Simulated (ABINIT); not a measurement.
## HfS2: single point with PBE

**Measured values to compare with.**

From “Stress-Tuned Optical Transitions in Layered 1T-MX2 (M= Hf, Zr, Sn; X= S, Se) Crystals”, 2022, arxiv:2210.12074, for a bulk crystal of HfS2: band gap 1.96 eV (indirect).

HfS2:

```
Hf S
1.0
     3.63966    0.00000    0.00000
    -1.81983    3.15204    0.00000
     0.00000    0.00000    6.05556
Hf S
1 2
Direct
  0.00000 0.00000 0.00000
  0.33333 0.66667 0.23605
  0.66667 0.33333 0.76395
```

The cell is a database's computed one.

```json
{"Program": "ABINIT 10.8.3 (patched build)", "Task": "single point", "Functional": "PBE", "Potentials or basis": "PseudoDojo NC SR PBE v0.4.1 standard", "Cutoff": "680 eV", "k mesh": "6 × 6 × 4", "Occupations": "fermi-dirac, width 0.05 eV", "Spin": "no spin polarisation"}
```

```
Largest force                                         : 0.189 eV/Å
Band gap on the k mesh                                : 1.24 eV, indirect (least direct gap 2.00 eV)
Valence electrons inside the program's atomic spheres : Hf 8.33; S 3.96
```

Forces on the atoms (eV/Å):
```
Hf   0.000  0.000  0.000
S    0.000  0.000  0.189
S    0.000  0.000 -0.189
```

Levels at points of the mesh, in eV from the valence-band top:
```tsv
k point	band 8	band 9	band 10	band 11	band 12	band 13	band 14	band 15	band 16
(0.00, 0.00, 0.00)	-2.71	-2.71	-0.02	0.00	0.00	2.08	2.08	2.76	5.57
(0.50, 0.00, 0.00)	-2.80	-2.40	-2.34	-1.70	-1.19	1.38	4.12	4.13	6.42
(0.00, 0.00, 0.50)	-2.68	-2.68	-1.55	-0.09	-0.09	2.05	2.05	3.01	5.94
(0.50, 0.00, 0.50)	-3.26	-2.50	-2.23	-1.02	-0.86	1.24	4.11	4.17	5.91
```

Wall time 39 s on 1 thread of Arm Neoverse V1 (shared host), peak memory 0.08 GiB.

Measured gap of HfS2: 1.96 eV (indirect; quoted in “Stress-Tuned Optical Transitions in Layered 1T-MX2 (M= Hf, Zr, Sn; X= S, Se) Crystals”, 2022, arxiv:2210.12074). This calculation gives 1.24 eV (-0.72 eV). Spin-orbit coupling on Hf is left out. The value is that of PBE on a finite k mesh, which can miss the band edges, without temperature or zero-point motion. Semilocal functionals fall short of measured gaps as a rule. The cell is a database's relaxed one, not the measured one, which moves gaps too.

Caveat: spin-orbit coupling is left out, which moves the levels of the heavy elements.
